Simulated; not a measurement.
## SiTe2 under changes of volume

One of the cells (29.516 Å³/atom); the others are scaled copies at fixed shape and fractional positions:

```xyz
3
Lattice="3.8005 0.0000 0.0000 -1.9002 3.2913 0.0000 0.0000 0.0000 7.0791" Properties=species:S:1:pos:R:3 pbc="T T T"
Te    1.9002    1.0971    1.6041
Te    0.0000    2.1942    5.4750
Si    0.0000    0.0000    0.0000
```

The cell comes from a database or a generator and needn't be the stable form of this composition.

| Quantity | Value |
| --- | --- |
| Program | unnamed code |
| Functional | PBE |
| Potentials or basis | built-in PAW |
| Cutoff | 420 eV (not typed: the program's choice for these potentials) |
| k mesh | 8 × 8 × 4 |
| Occupations | fermi-dirac, width 0.05 eV |
| Spin | no spin polarisation |

| volume (Å³/atom) | energy over the lowest point (meV/atom) | pressure (GPa) | largest force (eV/Å) |
| --- | --- | --- | --- |
| 27.745 | 27.16 | 4.5 | 0.773 |
| 28.336 | 13.37 | 3.1 | 0.577 |
| 28.926 | 4.59 | 1.8 | 0.395 |
| 29.516 | 0.29 | 0.6 | 0.228 |
| 30.107 | 0.00 | -0.4 | 0.073 |
| 30.697 | ? | ? | ? |
| 31.287 | 9.80 | -2.2 | 0.201 |

Question: What does the run at 30.697 Å³/atom give?

Answer: Energy over the lowest point 3.30 meV/atom; pressure -1.3 GPa; largest force 0.070 eV/Å.

Worked out: A Birch-Murnaghan fit of order 3 (a polynomial in V^(-2/3)) to the other rows has its minimum at 29.85 Å³/atom with B0 = V·E''(V) = 52 GPa and B' = 4.6 at fixed shape and positions, which overstates the stiffness. It gives 3.29 meV/atom at 30.697 Å³/atom, against the run's 3.30, and -dE/dV = -1.3 GPa, against -1.3.

Energies are extrapolated to zero smearing.

Caveats: this functional lacks dispersion, which binds the layers, so the pressure and a relaxed spacing across them are unreliable.

Timing: 7 timed runs behind this (PBE single point; inputs of 3 atoms) took 2 to 3.5 s of wall time each (median 2.4 s), on one thread of Intel Xeon at 2.3 GHz. Launch command: `dft run input.yaml --threads 1 --pin off --max-ram 3584MiB --backend cpu --events-out ev --progress --plain --runs-dir out`. The hosts were shared with other jobs. The program was a development build.
